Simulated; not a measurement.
**Band structure of NaTl**

```
Na Tl
1.0
     0.00000    3.73530    3.73530
     3.73530    0.00000    3.73530
     3.73530    3.73530    0.00000
Na Tl
2 2
Direct
  0.50000 0.50000 0.50000
  0.75000 0.75000 0.75000
  0.00000 0.00000 0.00000
  0.25000 0.25000 0.25000
```

Atom numbers follow the list: Na1, Na2, Tl3, Tl4.

Structure: COD 1541020, as refined from experiment and not relaxed.

No spin–orbit coupling, which matters for the heavy atoms here.

These are results of an electronic-structure code, DFT, PBE, all-electron LAPW, scalar-relativistic, not measurements.

The runs use a Γ-centred 10×10×10 k mesh, Fermi–Dirac smearing of 0.05 eV, basis error target 1 meV/atom, no spin polarisation.

Points in fractions of the reciprocal vectors of this cell: Γ (0, 0, 0), X (0.5, 0, 0.5), U (0.625, 0.25, 0.625), K (0.375, 0.375, 0.75), L (0.5, 0.5, 0.5), W (0.5, 0.25, 0.75). The path joins them by straight lines in the order Γ–X–U–K–Γ–L–W–X; legs that retrace an earlier one aren't tabulated. Energies are in eV from the Fermi level.

(1) List the levels at K between -20 and 4.5 eV.

(2) List the levels at X between -20 and 4.5 eV.

(3) List the levels at W between -20 and 4.5 eV.

(4) What is the band gap?

Results:

(1) -11.98, -11.95, -11.84, -11.74, -11.66, -11.65, -11.63, -11.55, -11.38, -11.35, -6.87, -6.23, -2.65, -1.30, 0.05, 2.03, 4.07.

(2) -11.94 (×2), -11.85 (×2), -11.64 (×2), -11.55 (×2), -11.38 (×2), -6.58 (×2), -1.62 (×2), -0.18 (×2).

(3) -11.98 (×2), -11.77 (×2), -11.66 (×2), -11.61 (×2), -11.36 (×2), -6.54 (×2), -2.33 (×2), 1.94 (×2), 2.96 (×2).

(4) none: bands cross the Fermi level, a metal.

Timing: the run behind this (4 atoms in its input) needed 1.7 min of wall time on one thread (processor not recorded). The command was `dft run input.yaml --threads 1 --pin off --max-ram 3072MiB --backend cpu --events-out ev --progress --plain --runs-dir out`. The program was a development build.
